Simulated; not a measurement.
Could Ta2Se exist in this structure?

Plane-wave DFT with scalar-relativistic PAW potentials. The crystal relaxes under PBEsol to P4/nmm with a = 3.358 Å, c = 9.848 Å, 18.50 Å³/atom. No spin polarisation.

```
Ta Se
1.0
     3.35764    0.00000    0.00000
     0.00000    3.35764    0.00000
     0.00000    0.00000    9.84793
Ta Se
4 2
Cartesian
  1.6788 0.0000 7.4701
  0.0000 1.6788 2.3778
  1.6788 0.0000 0.7502
  0.0000 1.6788 9.0977
  1.6788 0.0000 3.5807
  0.0000 1.6788 6.2672
```

Problem. Test it against the elements, against displacements at the zone centre and against strain.

Solution.
- Energy over the elements: -0.484 eV/atom (PBEsol, standard states in the same functional, gases uncorrected)
- Optical modes at Γ: all 15 real, 48 to 211 cm⁻¹ (PBEsol, no gap at this level, so no LO-TO term)
- Least eigenvalue of the elastic tensor: 24 GPa (PBEsol, smearing 0.15 eV on a cell relaxed with it; where the run has no gap this value hangs on mesh and smearing)

It passes all three tests. So it is a local minimum against everything tried and bound against the elements. Modes at other wave vectors, other structures and decomposition into other compounds weren't tested here.

Spin-orbit coupling is left out, which matters for the bands of heavy elements.

Cost: 3 runs of about 40 core-minutes in all, on Arm Neoverse V1 (shared hosts).